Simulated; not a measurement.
## CaSb2: the effect of functional

CaSb2:

```
Sb Ca
1.0
     4.69673    0.00000    0.00000
     0.00000    4.27080    0.00000
    -2.02930    0.00000    8.76930
Sb Ca
4 2
Direct
  0.95001 0.75000 0.38303
  0.04999 0.25000 0.61697
  0.19961 0.75000 0.98053
  0.80039 0.25000 0.01947
  0.59071 0.75000 0.71222
  0.40929 0.25000 0.28778
```

The cell is a database's computed one.

Alike in all runs:

```yaml
Program: an electronic-structure code
Task: band structure
Potentials_or_basis: built-in PAW
k_mesh: 6 × 6 × 3
Occupations: fermi-dirac, width 0.05 eV
Spin: no spin polarisation
```

```csv
functional,cutoff,pressure (GPa),largest force (eV/Å)
LDA,420 eV (not typed: the program's choice for these potentials),-3.5,0.18
PBEsol,420 eV (not typed: the program's choice for these potentials),-2.0,0.27
r2SCAN,500 eV (not typed: the program's choice for these potentials),?,?
```

Question: What does the run with functional r2SCAN give?

Answer: Pressure -0.3 GPa; largest force 0.10 eV/Å.

Caveats: the PAW data sets come from PBE, with cores solved anew for the run's functional, which leaves a small shift of forces and pressure.

Wall-clock times with 6 atoms in the input: PBEsol band structure, 36 s; LDA band structure, 53 s; r2SCAN band structure, 63 s. They ran on 2 threads of Arm Neoverse V2. The times give a sense of scale, and aren't a controlled comparison. The hosts were shared, so the times are rough. The program was a development build.
